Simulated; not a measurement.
**Calculated ³³S NMR of the central transition for Cu₃Ag₃P₂S₈**

Cell: a Materials Project structure (computed, not necessarily an observed phase).

```yaml
crystal:
  lattice:
    - [6.26055, 0.00000, 0.00000]
    - [0.05278, 6.35102, 0.00000]
    - [0.04703, 0.06125, 7.69905]
  atoms:
    - { symbol: Cu, position: [0.50513, 0.68050, 0.74971] }
    - { symbol: Cu, position: [0.50383, 0.69855, 0.25137] }
    - { symbol: Cu, position: [0.01440, 0.32846, 0.74987] }
    - { symbol: Ag, position: [0.02138, 0.31251, 0.24471] }
    - { symbol: Ag, position: [0.01338, 0.84040, 0.50425] }
    - { symbol: Ag, position: [0.49802, 0.13677, 0.99550] }
    - { symbol: P, position: [0.50683, 0.18751, 0.50546] }
    - { symbol: P, position: [0.99334, 0.81433, 0.99578] }
    - { symbol: S, position: [0.41314, 0.87170, 0.50341] }
    - { symbol: S, position: [0.90316, 0.12504, 0.97933] }
    - { symbol: S, position: [0.83243, 0.20313, 0.51839] }
    - { symbol: S, position: [0.32500, 0.77450, 0.99938] }
    - { symbol: S, position: [0.87072, 0.65743, 0.78230] }
    - { symbol: S, position: [0.86680, 0.68687, 0.21972] }
    - { symbol: S, position: [0.37499, 0.34072, 0.71972] }
    - { symbol: S, position: [0.41344, 0.34158, 0.28111] }
```

Sites (sets of like atoms) are named by element and the number of their first atom in this list.

Method: Kohn–Sham DFT, PBE, plane waves and PAW, scalar-relativistic, 420 eV cutoff, Γ-centred 5×5×4 k-points, Fermi–Dirac smearing 0.02 eV.

³³S has I = 3/2 and Q = -69.40 mb (Pyykkö 2018); at 23.5 T its Larmor frequency is ν₀ = 76.9 MHz. Only the quadrupole interaction is simulated: positions count from each site's isotropic chemical shift, and shift anisotropy, dipolar and J coupling are left out.

(1) What does the ³³S spectrum (static powder) show for each site?

Answers

(1) 

```json
{"site": "S9", "first shell": "1 P at 2.09 Å, 2 Cu at 2.30–2.32 Å, 1 Ag at 2.51 Å", "C_Q (MHz)": "-28.7", "η": "0.07", "P_Q (MHz)": "28.7", "δ_QIS (ppm)": "-3494", "breadth (kHz)": "1483"}
{"site": "S10", "first shell": "1 P at 2.05 Å, 1 Cu at 2.29 Å, 2 Ag at 2.49–2.54 Å", "C_Q (MHz)": "-27.9", "η": "0.11", "P_Q (MHz)": "28.0", "δ_QIS (ppm)": "-3314", "breadth (kHz)": "1455"}
{"site": "S11", "first shell": "1 P at 2.04 Å, 1 Cu at 2.27 Å, 1 Ag at 2.51 Å; also 1 Ag at 2.56 Å", "C_Q (MHz)": "-30.7", "η": "0.15", "P_Q (MHz)": "30.8", "δ_QIS (ppm)": "-4021", "breadth (kHz)": "1808"}
{"site": "S12", "first shell": "1 P at 2.09 Å, 2 Cu at 2.29–2.30 Å, 1 Ag at 2.55 Å", "C_Q (MHz)": "-30.3", "η": "0.16", "P_Q (MHz)": "30.4", "δ_QIS (ppm)": "-3910", "breadth (kHz)": "1771"}
{"site": "S13", "first shell": "1 P at 2.08 Å, 2 Cu at 2.28–2.31 Å, 1 Ag at 2.59 Å", "C_Q (MHz)": "-27.9", "η": "0.13", "P_Q (MHz)": "28.0", "δ_QIS (ppm)": "-3308", "breadth (kHz)": "1465"}
{"site": "S14", "first shell": "1 P at 2.06 Å, 1 Cu at 2.28 Å, 1 Ag at 2.57 Å; also 1 Ag at 2.58 Å", "C_Q (MHz)": "-28.1", "η": "0.16", "P_Q (MHz)": "28.3", "δ_QIS (ppm)": "-3379", "breadth (kHz)": "1534"}
{"site": "S15", "first shell": "1 P at 2.08 Å, 2 Cu at 2.27–2.33 Å, 1 Ag at 2.60 Å", "C_Q (MHz)": "-28.0", "η": "0.10", "P_Q (MHz)": "28.0", "δ_QIS (ppm)": "-3327", "breadth (kHz)": "1448"}
{"site": "S16", "first shell": "1 P at 2.06 Å, 1 Cu at 2.35 Å, 1 Ag at 2.48 Å; also 1 Ag at 2.61 Å", "C_Q (MHz)": "-28.3", "η": "0.19", "P_Q (MHz)": "28.5", "δ_QIS (ppm)": "-3430", "breadth (kHz)": "1591"}
```

δ_QIS = −(ν_Q²/30ν₀²)[I(I+1) − 3/4](1 + η²/3) × 10⁶ ppm with ν_Q = 3|C_Q|/[2I(2I−1)]; it falls as 1/B₀² in ppm, and the breadth as 1/B₀ in kHz.

At S9, S10, S11, S12, S13 and S14 and others V_zz points along its shortest bond, to P (within 3°) in each case.

With ν_Q/ν₀ up to 0.20, terms beyond second order are no longer negligible.

The largest force is 0.3 eV/Å, so the atoms aren't at the calculated equilibrium and relaxing them would move these values. Without spin–orbit coupling (the program notes it for Ag) the gradients can shift by some per cent, and by up to a factor of two, as the program warns.

Hardware: 1 thread of Intel Xeon 6975P-C (Granite Rapids) (x86_64; 32 cores open to the job, memory cap 2.5 GiB, no GPU), a shared host with a load of 0.3 a core. Wall time 2.5 min, CPU time 2.5 min, peak memory 1.3 GiB.
